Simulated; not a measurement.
AlN with Au replacing Al: what each run costs

AlN with Au replacing Al, neutral cell. Cell: 32 atoms, space group P3m1, a = 6.226 Å, b = 6.226 Å, c = 9.962 Å, α = 90.00°, β = 90.00°, γ = 120.00°.

All runs are DFT with the program on 1 thread of Arm Neoverse V1 (aarch64; 8 cores open to the job, memory cap 3.0 GiB, no GPU), a shared host.

(1) Rank the runs by wall time, shortest first.
A. relaxation of the ions, PBE, 420 eV, 4×4×2 k-points, smearing 0.01 eV
B. single point at relaxed positions, r2SCAN, 500 eV, 4×4×2 k-points, smearing 0.01 eV
C. single point, PBE, 420 eV, 4×4×2 k-points, smearing 0.01 eV

Results:

(1) C (44 s, 0.67 GiB), B (92 s, 1.3 GiB), A (2.6 min, 0.74 GiB).
